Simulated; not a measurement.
Take a crystal in which As has been replaced by Sb on all its sites, with the cell rescaled by a rough guess (in some cases also distorted within its space group) and nothing relaxed:

```cif
data_structure
_symmetry_space_group_name_H-M 'P 1'
_symmetry_Int_Tables_number 1
_cell_length_a 4.2854
_cell_length_b 4.2854
_cell_length_c 4.2854
_cell_angle_alpha 60.000
_cell_angle_beta 60.000
_cell_angle_gamma 60.000
_cell_volume 55.65
loop_
_atom_site_label
_atom_site_type_symbol
_atom_site_fract_x
_atom_site_fract_y
_atom_site_fract_z
_atom_site_occupancy
Y1 Y 0.00000 0.00000 0.00000 1
Sb1 Sb 0.50000 0.50000 0.50000 1
```

Level of theory: DFT PBE, scalar-relativistic, plane waves, PAW.

Cutoff 420 eV; k points 12×12×12 on the computed 2-atom cell (Γ-centred); Gaussian smearing, width 0.10 eV; no spin polarisation.

(1) What pressure does the cell carry?

(2) Is it a metal on this mesh?

(3) What is its energy against the elements in their standard states?

Spin-orbit coupling is left out, which matters for the bands of heavy elements.

Answers

(1) The pressure is 4.9 GPa (positive in compression), so the cell would expand.

(2) Yes, a band crosses the Fermi level.

(3) -1.152 eV/atom at this unrelaxed geometry, with the elements in the same functional.

Timing: 3 timed runs behind this (inputs of 2 atoms) took 3.6 to 18 s of wall time each, on one thread (processor not recorded). Among them: PBE single point, 3.6 s. The program was a development build.
